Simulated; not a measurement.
**NiTe2: course of a relaxation**

Level of theory: DFT PBE+D3(BJ), scalar-relativistic, plane waves, PAW. (420 eV cutoff, 15×15×10 k-mesh, Gaussian smearing of 0.10 eV, no spin polarisation)

What was changed: relaxed at 50 GPa.

Other phases may be more stable at this pressure.

Input:

```yaml
crystal:
  lattice:
    - [3.5359532411, 0.0, 0.0]
    - [-1.7679766206, 3.0622253334, 0.0]
    - [0.0, 0.0, 4.5523226476]
  atoms:
    - { symbol: Ni, position: [0.0, 0.0, 0.0] }
    - { symbol: Te, position: [0.3333333333, 0.6666666667, 0.2729415269] }
    - { symbol: Te, position: [0.6666666667, 0.3333333333, 0.7270584731] }
basis:
  ecutwfc: 420
kpoints:
  mp_grid: { grid: [15, 15, 10] }
hamiltonian:
  xc: pbe
  dispersion: d3bj
scf:
  occupations: { method: gaussian, width: 0.1 }
output:
  forces: true
  stress: true
  eigenvalues: true
relax:
  adjacent_minimum: "off"
  f_tol: 0.008
  max_steps: 50
  cell: { stress_tol: 0.08, p_target: 50.0 }
```

F is the free energy. Steps run on the plane waves of an earlier cell, but the last one, and at times one on the way, on a freshly chosen basis, so a repeated geometry can differ a little in energy. The relaxation lowers the enthalpy F + PV at the target pressure, so F itself can rise.

At step 2 F + PV rises: a step can overshoot before the optimiser corrects it.

Steps:

| step | F − F(1) (eV) | largest force component (eV/Å) | V (Å³/atom) | P (GPa) |
| --- | --- | --- | --- | --- |
| 1 | 0.0000 | 0.503 | 16.431 | 43.90 |
| 2 | 1.9029 | 3.561 | 14.918 | 73.35 |
| 3 | 0.2496 | 0.090 | 16.129 | 48.41 |
| 4 | 0.3504 | 0.068 | 16.019 | 50.35 |
| 5 | 0.3366 | 0.011 | 16.034 | 50.02 |
| 6 | 0.3362 | 0.001 | 16.034 | 49.99 |
| 7 | 0.3367 | 0.001 | 16.034 | 50.00 |

Relaxed structure:

```
CELL_PARAMETERS angstrom
3.51455 0.00000 0.00000
-1.75728 3.04369 0.00000
0.00000 0.00000 4.49675
ATOMIC_POSITIONS crystal
Ni 0.00000 0.00000 0.00000
Te 0.33333 0.66667 0.27745
Te 0.66667 0.33333 0.72255
```

The structure is trigonal, space group P-3m1 (No. 164). Conventional cell: a = 3.515 Å, b = 3.515 Å, c = 4.497 Å, α = 90.00°, β = 90.00°, γ = 120.00°. Around Ni (site symmetry -3m) lie 6 Te at 2.38 Å. Around Te (site symmetry 3m) lie 3 Ni at 2.38 Å.

The run converged. The run took of the order of 2.3 core-minutes.